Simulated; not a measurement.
Crystal: SrFeO3.

```
Sr Fe O
1.0
     3.82881    0.00000    0.00000
     0.00000    3.82881    0.00000
     0.00000    0.00000    3.82881
Sr Fe O
1 1 3
Direct
  0.00000 0.00000 0.00000
  0.50000 0.50000 0.50000
  0.50000 0.50000 0.00000
  0.50000 0.00000 0.50000
  0.00000 0.50000 0.50000
```

The cell is a database's computed one.

```yaml
Program: an electronic-structure code
Task: relaxation of cell and atoms
Functional: LDA
Potentials_or_basis: built-in PAW
Cutoff: "420 eV (not typed: the program's choice for these potentials)"
k_mesh: 7 × 7 × 7
Occupations: fermi-dirac, width 0.05 eV
Spin: collinear spin, ferromagnetic start
Starting_moments: "[0.0, 3.0, 0.0, 0.0, 0.0] μB"
```

At the start: volume 11.23 Å³/atom.

**Question.** Where does the relaxation end?

**Answer.** It ends after 7 steps and the volume is 10.37 Å³/atom (-7.6 %); space group Pm-3m (No. 221, to 0.05 Å); moment 3.00 μB per cell.

Step by step:
```tsv
step	energy change (eV)	largest force (eV/Å)	volume (Å³)
1	0.0000	0.0000	56.13
2	-0.1739	0.0000	53.22
3	-0.1982	0.0000	51.91
4	-0.1977	0.0000	51.99
5	-0.1801	0.0000	51.99
6	-0.1813	0.0000	51.85
7	-0.1807	0.0000	51.85
```

Final structure:
```
Sr Fe O
1.0
     3.72886    0.00000    0.00000
     0.00000    3.72886    0.00000
     0.00000    0.00000    3.72886
Sr Fe O
1 1 3
Direct
  0.00000 0.00000 0.00000
  0.50000 0.50000 0.50000
  0.50000 0.50000 0.00000
  0.50000 0.00000 0.50000
  0.00000 0.50000 0.50000
```

Caveat: the plane-wave basis is chosen anew once the cell has moved, so the energies of steps on either side of that aren't comparable; the pressure holds a Pulay correction of +1.0 GPa for the finite cutoff; a cell with one magnetic atom can't hold antiferromagnetic order, which such compounds often take; the PAW data sets come from PBE, with cores solved anew for the run's functional, which leaves a small shift of forces and pressure.

The LDA cell relaxation behind this (5 atoms in its input) needed 17 s (wall time) on 2 threads of Intel Xeon 6975P-C (Granite Rapids), with a peak memory of 0.4 GiB. Command: `dft run input.yaml --threads 2 --pin off --max-ram 5632MiB --backend cpu --events-out ev --progress --plain --runs-dir out`. The host was shared with other jobs. The program was a development build.
